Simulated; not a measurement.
## WO$_{3}$: iterations to self-consistency

Level of theory: DFT PBE, scalar-relativistic, plane waves, PAW.

```
W O
1.0
     3.87209    0.00000    0.00000
     0.00000    7.48009    0.00000
    -0.02336    0.00000    3.87419
W O
2 6
Direct
  0.05713 0.75000 0.94162
  0.94287 0.25000 0.05838
  0.48382 0.25000 0.01925
  0.51618 0.75000 0.98075
  0.00000 0.50000 0.00000
  0.00000 0.00000 0.00000
  0.98196 0.25000 0.51690
  0.01804 0.75000 0.48310
```

The plane-wave cutoff is 420 eV. The Γ-centred k-mesh is 8×4×8 and the occupation rule is Gaussian smearing, 0.02 eV. The spin treatment is unpolarised.

Each run starts from superposed atomic densities and uses Broyden mixing with its automatic preconditioner, at most 120 iterations and the default threshold on the density residual; only the length of the Broyden history differs.

```csv
length of the Broyden history,iterations,converged,"density residual (eV) at iterations 1, 3, 5"
2,15,yes,48 0.49 0.012
3,13,yes,48 0.49 0.021
5,12,yes,48 0.49 0.021
8,11,yes,48 0.49 0.021
```

This form isn't the usual stable structure of the compound.

Cost: 4 runs of about 4.4 core-minutes in all, on Intel Xeon Processor @ 2.50GHz (Skylake/Cascade Lake) (shared hosts).